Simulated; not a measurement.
# GdP (Fm-3m): reference runs

Reference runs on GdP: the cell as given and a disturbed copy.

Everything below comes from runs of the program. Logs are shortened: lines on timing, memory, paths and dates and some standing lists are left out, and cuts for length are marked.

### Step 1. The crystal as given

Symmetry: Fm-3m, No. 225, cubic system. Conventional cell: a = 5.740 Å, b = 5.740 Å, c = 5.740 Å, α = 90.00°, β = 90.00°, γ = 90.00°. Gd (site symmetry m-3m) is surrounded by 6 P at 2.87 Å. Around P (site symmetry m-3m) lie 6 Gd at 2.87 Å.

The cell comes from a database or a generator and needn't be the stable form of this composition.

### Step 2. Single point, PBE, collinear spin, ferromagnetic start

input.yaml reads:

```yaml
crystal:
  lattice:
    - [0.0, 2.8699375197, 2.8699375197]
    - [2.8699375197, 0.0, 2.8699375197]
    - [2.8699375197, 2.8699375197, 0.0]
  atoms:
    - { symbol: Gd, position: [0.0, 0.0, 0.0], spin: 7.0 }
    - { symbol: P, position: [0.5, 0.5, 0.5] }
hamiltonian:
  xc: pbe
  pseudopotentials: { kind: paw }
magnetization:
  spin_polarized: true
kpoints:
  mp_grid: { grid: [8, 8, 8] }
scf:
  occupations: { method: fermi_dirac, width: 0.05 }
output:
  forces: true
  stress: true
  eigenvalues: true
```

Potentials or basis: built-in PAW.

Command:

```sh
dft run input.yaml --threads 2 --pin off --max-ram 5120MiB --backend cpu --events-out ev --progress --plain --runs-dir out
```

The program printed:

```text
Warning: RAYON_NUM_THREADS=2 ignored (pool sized by the plan → 2); use --threads N
Engine: dft, aarch64-unknown-linux-gnu
Pseudopotentials: kind: paw
Pseudopotential: Gd, paw, valence charge 18, recommended cutoff 420 eV (normal), Gd.paw
Pseudopotential: P, paw, valence charge 5, recommended cutoff 420 eV (normal), P.paw
Functional definition: PBE
  parameter kappa = 0.804
  parameter beta = 0.06672455060314922
  exchange = pbe_x(kappa = kappa, mu = beta*pi^2/3)
  correlation = pbe_c(beta = beta)
Crystal: 2 atoms, lattice volume = 47.277 Å³
Basis set: ecut = 420 eV, 941 PW (Γ), exchange–correlation on 60×60×60 points (8 copies of the dense FFT grid, shifted against one another)
Bands: 19, of which v1, the nominal top of the filled ones, is band 12 counted from 1 (11 counted from 0)
Symmetry: 48 space group operations
Space group: Fm-3m (ITA 225), of the structure as read, at distance tolerance 3.6e-5 Å
Magnetic group: BNS 225.116 (UNI 1618), of the structure as read, at distance tolerance 3.6e-5 Å
k-points: 29 of 512
Non-local potential: Gd, projectors of the file, l = 0: 3, l = 1: 2, l = 2: 2, l = 3: 3
Non-local potential: P, projectors of the file, l = 0: 2, l = 1: 2, l = 2: 2
PAW form: soft (Blöchl's): semilocal exchange-correlation on the pseudo side does not see the compensation charge
PAW one-centre angular grid: Gd, 590 points (default); XC on 64 Gauss nodes
PAW one-centre angular grid: P, 110 points (default); XC on 64 Gauss nodes
Initial density: superposition of atomic densities (chi_scale 0.1, normalization cell, long waves kept (reshape's long-wave potential 0.00 eV rms))
Starting moments: Σ|m| = 7 μB on 1 of 2 sites
Initial wavefunctions: pseudopotential atomic-orbital guess
Functional: x = pbe(κ = 0.804, μ = 0.2195149727645171), c = pbe(β = 0.06672455060314922)
iter 1 solved again at ethr=1.58e-3 eV; its pass at ethr=3.10e-3 eV (dr2=3.64e-1 eV) is discarded
SCF iter   1: F=—  HF=-10090.805417 eV  |F-HF|=—  |Δ(HF+E_count)|=         —  Δρ=2.93e-2 (↑1.77e-2 ↓2.93e-2)  dr2=3.64e-1  dr2_m=1.67e-1  M=6.986 μB ∫|m|=7.008 μB  β_m=0.30  ethr=1.58e-3  ⟨swp⟩=1.0  Hψ=6845  notcnv=0
Mixer restart at iter 1: flushing history
preconditioner: auto → Kerker (q_TF=auto, 2.420 Å⁻¹)  [metal: Δε(μ)=0.103 eV  Ē_g=11.162 eV  σ=0.050 eV  W_gap=0.46  n_scr=14 (ndim 8)  ℏωp=24.7 eV  f_vac=0.000  D(μ)=0.29/eV (n_scr^D=0)]
spin=Collinear: Kerker preconditioning applied to the charge; magnetization (m = ρ↑ − ρ↓) channel mixes plain (no charge-response kernel on spin).
SCF iter   2: F=—  HF=-10090.897875 eV  |F-HF|=—  |Δ(HF+E_count)|=   9.25e-2  Δρ=2.44e-2 (↑1.34e-2 ↓2.44e-2)  dr2=2.52e-1  dr2_m=1.07e-1  M=6.996 μB ∫|m|=7.032 μB  β_m=0.51  ethr=1.58e-3  ⟨swp⟩=1.4  Hψ=1178  notcnv=0
preconditioner: auto → none  [insulator: Δε(μ)=0.169 eV  Ē_g=11.189 eV  σ=0.050 eV  W_gap=0.51  n_scr=14 (ndim 8)  ℏωp=24.7 eV  f_vac=0.000  D(μ)=0.17/eV (n_scr^D=0)  ε∞_Penn≈5.9]
SCF iter   3: F=—  HF=-10091.151028 eV  |F-HF|=—  |Δ(HF+E_count)|=   2.53e-1  Δρ=5.28e-3 (↑5.28e-3 ↓3.27e-3)  dr2=1.23e-2  dr2_m=5.13e-3  M=6.988 μB ∫|m|=7.101 μB  β_m=0.53  ethr=1.09e-3  ⟨swp⟩=3.6  Hψ=2587  notcnv=0
SCF iter   4: F=—  HF=-10091.152748 eV  |F-HF|=—  |Δ(HF+E_count)|=   1.72e-3  Δρ=1.24e-3 (↑1.24e-3 ↓9.57e-4)  dr2=1.44e-3  dr2_m=2.65e-4  M=6.987 μB ∫|m|=7.124 μB  β_m=0.53  ethr=5.33e-5  ⟨swp⟩=2.5  Hψ=2656  notcnv=0
SCF iter   5: F=—  HF=-10091.153706 eV  |F-HF|=—  |Δ(HF+E_count)|=   9.58e-4  Δρ=4.92e-4 (↑4.91e-4 ↓4.92e-4)  dr2=1.59e-4  dr2_m=4.77e-5  M=6.986 μB ∫|m|=7.127 μB  β_m=0.68  ethr=6.27e-6  ⟨swp⟩=2.0  Hψ=1973  notcnv=0
SCF iter   6: F=—  HF=-10091.154262 eV  |F-HF|=—  |Δ(HF+E_count)|=   5.56e-4  Δρ=3.41e-4 (↑1.54e-4 ↓3.41e-4)  dr2=7.35e-5  dr2_m=2.19e-5  M=6.986 μB ∫|m|=7.132 μB  β_m=0.70  ethr=6.93e-7  ⟨swp⟩=2.0  Hψ=1772  notcnv=0
SCF iter   7: F=—  HF=-10091.154389 eV  |F-HF|=—  |Δ(HF+E_count)|=         —  Δρ=5.96e-5 (↑5.96e-5 ↓4.35e-5)  dr2=8.14e-7  dr2_m=9.30e-7  M=6.986 μB ∫|m|=7.135 μB  β_m=0.70  ethr=3.20e-7  ⟨swp⟩=2.1  Hψ=1768  notcnv=0
Mixer restart at iter 7: flushing history
SCF iter   8: F=—  HF=-10091.154397 eV  |F-HF|=—  |Δ(HF+E_count)|=   8.24e-6  Δρ=2.60e-5 (↑2.58e-5 ↓2.60e-5)  dr2=1.53e-7  dr2_m=2.51e-7  M=6.986 μB ∫|m|=7.136 μB  β_m=0.85  ethr=3.54e-9  ⟨swp⟩=2.9  Hψ=1782  notcnv=0
SCF iter   9: F=—  HF=-10091.154400 eV  |F-HF|=—  |Δ(HF+E_count)|=   2.15e-6  Δρ=1.93e-5 (↑1.93e-5 ↓4.82e-6)  dr2=2.66e-7  dr2_m=3.87e-8  M=6.986 μB ∫|m|=7.136 μB  β_m=0.72  ethr=6.63e-10  ⟨swp⟩=2.4  Hψ=1812  notcnv=0
SCF iter  10: F=—  HF=-10091.154399 eV  |F-HF|=—  |Δ(HF+E_count)|=   1.03e-7  Δρ=8.29e-6 (↑2.54e-6 ↓8.29e-6)  dr2=3.57e-8  dr2_m=7.37e-9  M=6.986 μB ∫|m|=7.137 μB  β_m=0.85  ethr=6.63e-10  ⟨swp⟩=2.2  Hψ=1799  notcnv=0
SCF iter  11: F=-10091.154399 eV  HF=-10091.154399 eV  |F-HF|=1.99e-9  |Δ(HF+E_count)|=   5.76e-8  Δρ=2.68e-6 (↑8.74e-7 ↓2.68e-6)  dr2=2.32e-9  dr2_m=7.50e-10  M=6.986 μB ∫|m|=7.137 μB  ethr=1.55e-10  ⟨swp⟩=3.6  Hψ=4855  notcnv=0
SCF 1 converged in 11 iterations: F = -10091.154399 eV  dr2 = 2.32e-9
SCF converged after 11 iterations
Magnetization: 6.9860 μB (14.9930 up, 8.0070 down)
Absolute magnetization: 7.1367 μB (∫|ρ↑−ρ↓|, with the PAW one-centre terms)
Spin contamination: 0.0296 ħ² per cell (⟨S²⟩ above its minimum at these occupations)
Per-site moments (μB) at R_I (Å): [(6.934808750336322, 1.18384922687625), (-0.07271558139764056, 1.18384922687625)]
Free energy (F): -10091.154399 eV
Harris-Foulkes:  -10091.154399 eV  (|F-HF|=1.99e-9)
Internal energy: -10091.153146 eV  (E = F + TS)
E sigma→0 (E₀):  -10091.153773 eV
Entropy (-TS):   -0.001254 eV (-0.627 meV/atom)
Fermi energy:    10.936181 eV
--- Per-component energies (eV) ---
  E_band       = -16.930790
  E_kinetic    = 473.944765
  E_local      = -2252.293078  (includes V_loc(G=0)·N_el)
  E_nonlocal   = 322.032639
  E_hartree    = 932.760907
  E_xc         = -296.159325
  E_vxc        = -315.482771  (∫ρ·V_xc dr)
  E_paw        = -7018.286027  (= ΣΔE_a)
  E_vpaw       = -110.656668  (= ΣTr[D̂ρ^β])
  E_aug_tail   = 0.000003  (compensation charges beyond the density's cutoff)
  E_ewald      = -2253.153029
  E_smearing   = -0.001254  (= −TS)
  E_closure    = 0.000000  (closes the sum)
  Σ components = -10091.154399   (vs F -10091.154399, Δ=0.00e0)
--- Forces (eV/Å), atoms counted from 1 ---
  atom   1  Gd    -0.00000000     0.00000000    -0.00000000
  atom   2  P      0.00000000     0.00000000     0.00000000
  max |Σ_I F_I| component: 1.02e-30 eV/Å
--- Stress (GPa, compression-positive) ---
       -0.264149      -0.000000       0.000000
        0.000000      -0.264149       0.000000
        0.000000      -0.000000      -0.264149
  P = ⅓ Tr σ = -0.2641 GPa (-2.641 kbar)
--- Band table (eV; the first three rows and the last of 58) ---
  k-point 0 ↑: bands = ["-33.5501", "-10.8679", "-10.8679", "-10.8679", "0.7376", "6.8140", "6.8140", "6.8140", "6.8684", "6.9503", "6.9503", "6.9503", "11.6401", "11.6401", "11.6401", "12.2895", "12.2895", "12.2895", "13.0573"]
  k-point 1 ↑: bands = ["-33.5481", "-10.9120", "-10.8721", "-10.8721", "0.9336", "6.8060", "6.8265", "6.8265", "6.8733", "6.9413", "6.9413", "6.9507", "10.3784", "10.7522", "10.7522", "12.6241", "12.6241", "12.7881", "14.1672"]
  k-point 2 ↑: bands = ["-33.5432", "-11.0159", "-10.8822", "-10.8822", "1.4519", "6.7874", "6.8621", "6.8621", "6.8858", "6.9215", "6.9215", "6.9516", "8.7637", "9.7621", "9.7621", "13.2243", "13.3662", "13.3662", "16.0048"]
  k-point 28 ↓: bands = ["-30.4674", "-8.8468", "-8.8468", "-8.7709", "2.0091", "8.7869", "9.1482", "9.1482", "11.9783", "11.9783", "12.1123", "12.1123", "12.1466", "12.1613", "12.2535", "14.5441", "14.5441", "15.6913", "17.0443"]
```

It took 3.1 s on 2 threads of Arm Neoverse V1, shared host; peak memory 0.37 GiB.

Results:

```
Free energy            : -10091.1544 eV
Pressure               : -0.3 GPa
Band gap on the k mesh : none (metal or under the smearing width)
Net moment             : 6.99 μB per cell
Absolute moment        : 7.14 μB per cell
Site moments           : Gd +6.93; P -0.07 μB
```

Caveat: spin-orbit coupling is left out, which moves the levels of the heavy elements; a cell with one magnetic atom can't hold antiferromagnetic order, which such compounds often take; without U or exact exchange the f levels are misplaced, which can shift volumes.

### Step 3. Single point, PBE, collinear spin, ferromagnetic start (atoms moved at random, drawn with an rms of 0.05 Å)

Changes to input.yaml since step 2:

```diff
@@ -6,4 +6,4 @@
   atoms:
-    - { symbol: Gd, position: [0.0, 0.0, 0.0], spin: 7.0 }
-    - { symbol: P, position: [0.5, 0.5, 0.5] }
+    - { symbol: Gd, position: [0.015251, -0.008585, -0.003714], spin: 7.0 }
+    - { symbol: P, position: [0.503869, 0.481647, 0.502039] }
 hamiltonian:
@@ -21 +21,5 @@
   eigenvalues: true
+  write_density: true
+  write_potential: true
+  elf: true
+  volumetric_format: npy
```

Potentials or basis: built-in PAW.

Command:

```sh
dft run input.yaml --threads 2 --pin off --max-ram 5120MiB --backend cpu --events-out ev --progress --plain --runs-dir out
```

The program printed:

```text
Warning: RAYON_NUM_THREADS=2 ignored (pool sized by the plan → 2); use --threads N
[... 9 set-up lines as earlier in the session ...]
Crystal: 2 atoms, lattice volume = 47.277 Å³
Basis set: ecut = 420 eV, 941 PW (Γ), exchange–correlation on 60×60×60 points (8 copies of the dense FFT grid, shifted against one another)
[... 46 lines left out ...]
  E_local      = -2252.790034  (includes V_loc(G=0)·N_el)
  E_nonlocal   = 322.038733
  E_hartree    = 932.990795
  E_xc         = -296.175440
  E_vxc        = -315.503866  (∫ρ·V_xc dr)
  E_paw        = -7018.287016  (= ΣΔE_a)
  E_vpaw       = -110.658136  (= ΣTr[D̂ρ^β])
  E_aug_tail   = 0.000003  (compensation charges beyond the density's cutoff)
  E_ewald      = -2252.918688
  E_smearing   = -0.001396  (= −TS)
  E_closure    = 0.000000  (closes the sum)
  Σ components = -10091.145429   (vs F -10091.145429, Δ=0.00e0)
--- Forces (eV/Å), atoms counted from 1 ---
  atom   1  Gd    -0.05002672    -0.07017570    -0.26821817
  atom   2  P      0.05002689     0.07017595     0.26821911
  max |Σ_I F_I| component: 9.49e-7 eV/Å
--- Stress (GPa, compression-positive) ---
       -0.272252      -0.005821      -0.021983
       -0.005821      -0.259968      -0.030840
       -0.021983      -0.030840       0.071313
  P = ⅓ Tr σ = -0.1536 GPa (-1.536 kbar)
--- Band table (eV; the first three rows and the last of 520) ---
  k-point 0 ↑: bands = ["-33.5494", "-10.8691", "-10.8676", "-10.8675", "0.7371", "6.8145", "6.8145", "6.8149", "6.8692", "6.9511", "6.9511", "6.9514", "11.5661", "11.5740", "11.5892", "12.2905", "12.3529", "12.3664", "13.0641"]
  k-point 1 ↑: bands = ["-33.5474", "-10.9123", "-10.8728", "-10.8717", "0.9331", "6.8064", "6.8270", "6.8275", "6.8741", "6.9420", "6.9423", "6.9514", "10.3327", "10.7400", "10.7838", "12.6097", "12.6229", "12.7789", "14.1844"]
  k-point 2 ↑: bands = ["-33.5426", "-11.0163", "-10.8829", "-10.8819", "1.4512", "6.7876", "6.8625", "6.8631", "6.8866", "6.9223", "6.9225", "6.9523", "8.7520", "9.7609", "9.7747", "13.2040", "13.3568", "13.3637", "16.0180"]
  k-point 259 ↓: bands = ["-30.4727", "-9.0304", "-8.6606", "-8.6596", "2.4892", "6.9859", "9.0633", "9.0650", "11.9460", "12.0327", "12.0336", "12.1371", "12.1375", "12.1813", "12.2147", "15.6738", "16.0115", "16.0150", "16.1753"]
```

It took 48 s on 2 threads of Arm Neoverse V1, shared host; peak memory 0.73 GiB.

What came out:

| Quantity | Value |
| --- | --- |
| Free energy | -10091.1454 eV |
| Pressure | -0.2 GPa |
| Largest force | 0.282 eV/Å |
| Band gap on the k mesh | none (metal or under the smearing width) |
| Net moment | 6.99 μB per cell |
| Absolute moment | 7.14 μB per cell |
| Site moments | Gd +6.93; P -0.07 μB |

Forces in eV/Å, atoms in the order of the input:
```
Gd  -0.050 -0.070 -0.268
P    0.050  0.070  0.268
```

Caveat: spin-orbit coupling is left out, which moves the levels of the heavy elements; a cell with one magnetic atom can't hold antiferromagnetic order, which such compounds often take; without U or exact exchange the f levels are misplaced, which can shift volumes.
